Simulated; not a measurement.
## MgSiP2 (I-42d): the band gap by level of theory

From the experimental literature:
- band gap: 2.34 eV (optical gap from short-wave transmission cut-off at 0.53 um; UV-vis-NIR transmittance; Gap taken from the short-wave transmission cut-off of a 0.5 mm thick wafer, not from an absorption fit; may underestimate the gap; “Uncovering a Vital Band Gap Mechanism of Pnictides”, 2022, pmc:9109059)

The calculated numbers come from a PAW code. Spin-unpolarised throughout.

The cell is MgSiP2 (started from an entry of an open crystallographic database); cell and atoms were relaxed with r2SCAN. Space group I-42d (No. 122), tetragonal; a = 5.720 Å, c = 10.201 Å in the conventional setting, 20.86 Å³ an atom. Around Mg lie 4 P at 2.54 Å; around Si lie 4 P at 2.25 Å; around P lie 2 Si at 2.25 Å and 2 Mg at 2.54 Å.

Relaxed lattice by functional, symmetry kept:
```tsv
functional	k mesh	a (Å)	c (Å)	volume (Å³/atom)
PBE	6×6×6	5.750	10.257	21.19
r2SCAN	6×6×6	5.720	10.201	20.86
```

Gaps on the r2SCAN cell, each the least over its mesh and the special points:
```json
{"level": "PBE", "k mesh": "6×6×6", "gap (eV)": "1.35", "kind": "direct", "edges": "Γ", "least direct gap (eV)": "1.35"}
{"level": "r2SCAN", "k mesh": "6×6×6", "gap (eV)": "1.62", "kind": "direct", "edges": "Γ", "least direct gap (eV)": "1.62"}
{"level": "HSE06", "k mesh": "4×4×4", "gap (eV)": "2.00", "kind": "direct", "edges": "Γ", "least direct gap (eV)": "2.00"}
{"level": "PBE0", "k mesh": "4×4×4", "gap (eV)": "2.67", "kind": "direct", "edges": "Γ", "least direct gap (eV)": "2.67"}
```
PBE: smearing of 0.02 eV; the others have fixed occupations.
Wave cutoffs: 420 eV, 500 eV (r2SCAN).

The HSE06 gap is direct at Γ: 2.00 eV. With r2SCAN, at Γ the top three valence levels group as 1+2 from the top, spread over 289 meV.

r2SCAN covers 42 % of the step from PBE to HSE06. All these functionals give a gap of the same kind, direct.

r2SCAN (ground state on 6×6×6): The electronic dielectric tensor ε∞ is 7.61 along x and y, 7.92 along z. Born charges, averaged over directions: Mg +1.96, Si +2.33, P -2.14 e.

Set against measured values:
- Gap, measured 2.34 eV (optical): PBE 1.35 (-0.99), r2SCAN 1.62 (-0.72), HSE06 2.00 (-0.34), PBE0 2.67 (+0.33) eV.
Measured gaps include zero-point and thermal shifts, optical ones also the exciton binding, and spin-orbit coupling, which these levels lack. Reports marked as nanostructured, strained, doped, implanted or mixed samples, and transport gaps, were set aside.

The meshes of the hybrids are coarse, so their gaps aren't converged to the digits shown.

The splittings at Γ are without spin-orbit coupling, which regroups them where it is of like size or larger.

Cost: 7 timed runs behind this (inputs of 8 atoms) took 15 s to 5.6 min of wall time each (median 39 s), on 2 threads of AMD EPYC 7R13 (Zen 3), plus one NVIDIA H100 GPU for 2 of the runs. Of these: PBE band structure, 15 s on 2 threads; r2SCAN single point, 16 s on 2 threads; PBE0 single point, 31 s on one NVIDIA H100 GPU, with 2 threads; r2SCAN relaxation, 39 s on 2 threads; PBE relaxation, 49 s on 2 threads; HSE06 single point, 54 s on one NVIDIA H100 GPU, with 2 threads. Launch command of the longest: `dft run input.yaml --threads 2 --pin off --max-ram 20275MiB --backend cpu --events-out ev --progress --plain --runs-dir out`. The times give a sense of scale, and aren't a controlled comparison. The hosts were shared with other jobs. The program was a development build.
